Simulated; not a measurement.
**SiC (Moissanite 3C) under changes of volume**

One of the cells (10.346 Å³/atom); the others are scaled copies at fixed shape and fractional positions:

```
CELL_PARAMETERS angstrom
0.00000 2.17900 2.17900
2.17900 0.00000 2.17900
2.17900 2.17900 0.00000
ATOMIC_POSITIONS crystal
Si 0.00000 0.00000 0.00000
C 0.75000 0.75000 0.75000
```

- Program: an electronic-structure code
- Functional: BLYP
- Dispersion: D4
- Potentials or basis: built-in PAW
- Cutoff: 420 eV (not typed: the program's choice for these potentials)
- k mesh: 10 × 10 × 10
- Occupations: fermi-dirac, width 0.05 eV
- Spin: no spin polarisation

| volume (Å³/atom) | energy over the lowest point (meV/atom) | pressure (GPa) | gap on the mesh (eV) |
| --- | --- | --- | --- |
| 9.725 | ? | ? | ? |
| 9.932 | 9.22 | 8.4 | 1.67 |
| 10.139 | 1.64 | 3.5 | 1.69 |
| 10.346 | 0.00 | -0.9 | 1.70 |
| 10.553 | 3.78 | -4.9 | 1.72 |
| 10.760 | 12.43 | -8.4 | 1.73 |
| 10.967 | 25.39 | -11.6 | 1.74 |

What does the run at 9.725 Å³/atom give?

Energy over the lowest point 23.45 meV/atom; pressure 13.7 GPa; gap on the mesh 1.65 eV.

Worked out: A Birch-Murnaghan fit of order 3 (a polynomial in V^(-2/3)) to the other rows has its minimum at 10.30 Å³/atom with B0 = V·E''(V) = 212 GPa and B' = 4.3. It gives 23.49 meV/atom at 9.725 Å³/atom, against the run's 23.45, and -dE/dV = 13.8 GPa, against 13.7. A straight line through the other rows of the gap, of slope 0.707 eV per unit of ln V, extrapolates to 1.66 eV, against the run's 1.65.

Energies are extrapolated to zero smearing.

Caveats: the PAW data sets come from PBE, with cores solved anew for the run's functional, which leaves a small shift of forces and pressure.

A mesh can miss the band edges.

Time and hardware: 7 timed runs behind this (BLYP+D4 single point; inputs of 2 atoms) took 0.72 to 0.94 s of wall time each (median 0.85 s), on 2 threads of Intel Xeon at 2.6 GHz (Ice Lake). Launch command: `dft run input.yaml --threads 2 --pin off --max-ram 5120MiB --backend cpu --events-out ev --progress --plain --runs-dir out`. The hosts were shared, and the program was a development build.
